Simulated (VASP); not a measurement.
The system is GdIn3.

```
CELL_PARAMETERS angstrom
4.63934 0.00000 0.00000
0.00000 4.63934 0.00000
0.00000 0.00000 4.63934
ATOMIC_POSITIONS crystal
Gd 0.00000 0.00000 0.00000
In 0.50000 0.50000 0.00000
In 0.00000 0.50000 0.50000
In 0.50000 0.00000 0.50000
```

The cell comes from a database or a generator and needn't be the stable form of this composition.

| Item | Value |
| --- | --- |
| Program | VASP 6.6.1 |
| Task | relaxation of cell and atoms |
| Functional | PBE |
| Dispersion | D4 |
| Potentials or basis | VASP PAW PBE potentials, release 64 (Gd, In_d) |
| Cutoff | 600 eV |
| k mesh | 5 × 5 × 5 |
| Occupations | fermi-dirac, width 0.05 eV |
| Spin | collinear spin, ferromagnetic start |
| Starting moments | [7.0, 0.0, 0.0, 0.0] μB |

At the start: pressure -1.2 GPa; volume 24.96 Å³/atom.

Question: How do energy, volume and symmetry change on relaxing?

Answer: Over 3 steps the energy falls by 2.2 meV/atom and the volume is 24.40 Å³/atom (-2.3 %); space group Pm-3m (No. 221, to 0.05 Å); moment 6.90 μB per cell.

Step by step:
| step | energy change (eV) | largest force (eV/Å) | pressure (GPa) | volume (Å³) |
| --- | --- | --- | --- | --- |
| 1 | 0.0000 | 0.0000 | -1.24 | 99.85 |
| 2 | -0.0084 | 0.0000 | 0.32 | 97.09 |
| 3 | -0.0089 | 0.0000 | -0.02 | 97.61 |

Final structure:
```
CELL_PARAMETERS angstrom
4.60426 0.00000 0.00000
0.00000 4.60426 0.00000
0.00000 0.00000 4.60426
ATOMIC_POSITIONS crystal
Gd 0.00000 0.00000 0.00000
In 0.50000 0.50000 0.00000
In 0.00000 0.50000 0.50000
In 0.50000 0.00000 0.50000
```

Caveat: without U or exact exchange the f levels are misplaced, which can shift volumes; pairwise dispersion overbinds metals, which lowers pressure and volume.

Timing: the PBE+D4 cell relaxation behind this (4 atoms in its input) took 9.4 min (wall time) on one MPI rank of AMD EPYC 7R13 (Zen 3). Command: `mpirun -np 1 vasp_std > vasp.out`. The host was shared with other jobs, which can slow a run.
